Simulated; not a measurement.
Input and command of a calculation (plane waves; scalar-relativistic PAW potentials unless the input names others):

```yaml
crystal:
  lattice:
    - [4.4841415047, 2.5889203048, 4.3826477196]
    - [-4.4841415047, 2.5889203048, 4.3826477196]
    - [0.0, -5.1778406096, 4.3826477196]
  atoms:
    - { symbol: "y", position: [0.6655464259, 0.6655464259, 0.6655464259] }
    - { symbol: "Y", position: [0.3344535741, 0.3344535741, 0.3344535741] }
    - { symbol: Zn, position: [0.3523513043, 0.3523513043, 0.8385008464] }
    - { symbol: Zn, position: [0.3523513043, 0.8385008464, 0.3523513043] }
    - { symbol: Zn, position: [0.099813307, 0.099813307, 0.099813307] }
    - { symbol: Zn, position: [0.900186693, 0.900186693, 0.900186693] }
    - { symbol: Zn, position: [0.0, 0.0, 0.5] }
    - { symbol: Zn, position: [0.5, 0.0, 0.0] }
    - { symbol: Zn, position: [0.0, 0.5, 0.0] }
    - { symbol: Zn, position: [0.7030566719, 0.2969433281, 0.0] }
    - { symbol: Zn, position: [0.0, 0.7030566719, 0.2969433281] }
    - { symbol: Zn, position: [0.2969433281, 0.0, 0.7030566719] }
    - { symbol: Zn, position: [0.2969433281, 0.7030566719, 0.0] }
    - { symbol: Zn, position: [0.0, 0.2969433281, 0.7030566719] }
    - { symbol: Zn, position: [0.7030566719, 0.0, 0.2969433281] }
    - { symbol: Zn, position: [0.6476486957, 0.1614991536, 0.6476486957] }
    - { symbol: Zn, position: [0.6476486957, 0.6476486957, 0.1614991536] }
    - { symbol: Zn, position: [0.1614991536, 0.6476486957, 0.6476486957] }
    - { symbol: Zn, position: [0.8385008464, 0.3523513043, 0.3523513043] }
basis:
  ecutwfc: 420
kpoints:
  mp_grid: { grid: [6, 6, 6] }
hamiltonian:
  xc: pbe
scf:
  occupations: { method: gaussian, width: 0.1 }
  max_iter: 60
output:
  forces: true
  eigenvalues: true
  stress: true
```

```bash
dft run input.yaml --threads 4 --pin off --max-ram 10240MiB --backend cpu --events-out ev --progress --plain --runs-dir out
```

**Question.** Will this input run?

**Answer.** The program refuses it, because of an unknown element (crystal.atoms[0].symbol: "Y" → "y"). With the sound run's settings it is accepted.

Abridged log:
```
Error: YAML parse error: error: line 7 column 17: `y` is not an element symbol (H … Og, case-exact)
 --> <input>:7:17
  |
5 |     - [0.0, -5.1778406096, 4.3826477196]
6 |   atoms:
7 |     - { symbol: "y", position: [0.6655464259, 0.6655464259, 0.6655464259] }
  |                 ^ `y` is not an element symbol (H … Og, case-exact)
8 |     - { symbol: "Y", position: [0.3344535741, 0.3344535741, 0.3344535741] }
9 |     - { symbol: Zn, position: [0.3523513043, 0.3523513043, 0.8385008464] }
  |
```